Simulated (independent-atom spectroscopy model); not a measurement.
**Ca₃BiN: microprobe k-ratios**

Material: Ca₃BiN, density 4.879 g/cm³ (from a cell in the Crystallography Open Database). k-ratios are calculated against notional pure-element standards by Monte Carlo with 8000 tracks; absorption is included, secondary fluorescence is not, and H to Be give no line. Absorption of lines under 1 keV comes from tables that are poor there, so their k-ratios are uncertain by tens of per cent; lines near an edge of the matrix are ill-defined too.

Input settings:

```yaml
task: "epma"
elements: ["Ca", "Bi", "N"]
counts: [3, 1, 1]
density: 4.879   # g/cm^3
beam_energy: 25.0   # keV
take_off_angle: 52.5   # deg
```

Beam 25 keV at normal incidence, take-off angle 52.5°.

| line | mass share (%) | k-ratio | k / mass fraction | escaping fraction | mean depth (nm) |
| --- | --- | --- | --- | --- | --- |
| Ca Kα | 35.0 | 0.288 | 0.82 | 0.67 | 790 |
| Bi Mα | 60.9 | 0.576 | 0.95 | 0.71 | 830 |
| N Kα | 4.1 | 0.00566 | 0.14 | 0.04 | 910 |

Run: 1.2 s of CPU time on 1 thread of Intel(R) Xeon(R) Processor @ 2.60GHz (shared host), peak memory 0.87 GiB. The time includes the standards where they had not yet been cached.
